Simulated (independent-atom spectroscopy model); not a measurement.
Simulated ion backscattering from a thin film (Rutherford cross sections with L'Ecuyer screening, mean atomic weights, no energy loss or resonances); ideal resolution, and atoms about as light as the ion give no peak. Conditions: 1.5 MeV ⁴He ions, scattering angle 150°.

Q: Which composition gives this spectrum?

| energy (keV) | relative intensity |
| --- | --- |
| 127 | 10.4 |
| 410 | 34.7 |
| 500 | 100.0 |

In this model the signal per atom, relative to the largest, is 0.104 for the peak at 127, 0.694 for the peak at 410, 1.00 for the peak at 500.

A. Li₂CN₂
B. Li₂C₃N
C. Li₂C₂N₃
D. Li₂C₃N₂

A: A. Assignments: 127 Li, 410 C, 500 N. Intensity over signal per atom gives Li 10.4/0.104 ≈ 100, C 34.7/0.694 ≈ 50, N 100.0/1.00 ≈ 100, in the ratio 2 : 1 : 2.
